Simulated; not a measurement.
## A point defect in InP

All numbers below come from DFT PBE, scalar-relativistic, plane waves, PAW. (420 eV cutoff, 2×2×2 k-mesh, shifted by half a step, Gaussian smearing of 0.02 eV, collinear spin in charge 0 alone)

Host crystal, relaxed:

```yaml
crystal:
  lattice:
    - [0.00000, 2.97989, 2.97989]
    - [2.97989, 0.00000, 2.97989]
    - [2.97989, 2.97989, 0.00000]
  atoms:
    - { symbol: In, position: [0.00000, 0.00000, 0.00000] }
    - { symbol: P, position: [0.75000, 0.75000, 0.75000] }
```

Supercell of 32 atoms, rows in host cell vectors: 1 -3 1; 1 1 1; -3 1 1. Atoms relax at the host's cell from a start displaced at random by 0.06 Å near the defect, so other minima may exist. The cell is small, so energies carry finite-size errors of tenths of an eV. The host's Kohn–Sham gap is 0.44 eV. Atoms are taken from and returned to the elements' standard states. Charged cells are corrected for image charges with the computed static dielectric tensor (mean 15.1) and aligned with the host's potential at far atoms (alignment terms reach 0.10 eV; the program doubts the alignment in some charges, where it is up to 0.10 eV). No band-filling term is added, and the Fermi level counts from the host's valence band top.

The defect is a foreign atom on a P site at (0.750, 0.750, 0.750) of the host cell.

| charge | E_f at the valence band top (eV) | over the neutral state (eV) | moment (μB) | largest move (Å) | atoms near the site |
| --- | --- | --- | --- | --- | --- |
| 0 | 3.84 | 0.00 | 0.99 | 0.32 | 4 In at 2.26 Å |
| -1 | 3.55 | -0.29 | 0.00 | 0.33 | 4 In at 2.25 Å |

Among the charges computed the stable one is -1 at the valence band top and stays so across the gap. In charge 0 the extra carrier would gain by moving to a band edge of the host, so it isn't bound in the gap. In charge 0 the cell has partly filled bands: a level of the defect may be part filled, the carrier may sit in the host's bands, or levels may cross between the k points, so transitions that involve it are doubtful.

Q: Which element is it? Judge by the nearest distance in charge 0 and covalent radii.
A. Sc
B. S
C. H
D. C
E. Ti

A: D. The nearest neighbour is In at 2.26 Å, and the summed covalent radii with In are 2.18 Å for C, 1.73 Å for H, 2.47 Å for S, 3.12 Å for Sc, 3.02 Å for Ti, so C fits best. Bonds can miss such sums by a tenth of an ångström or more.

Cost: 3 runs of about 34 core-minutes in all, on Arm Neoverse V2 (shared hosts).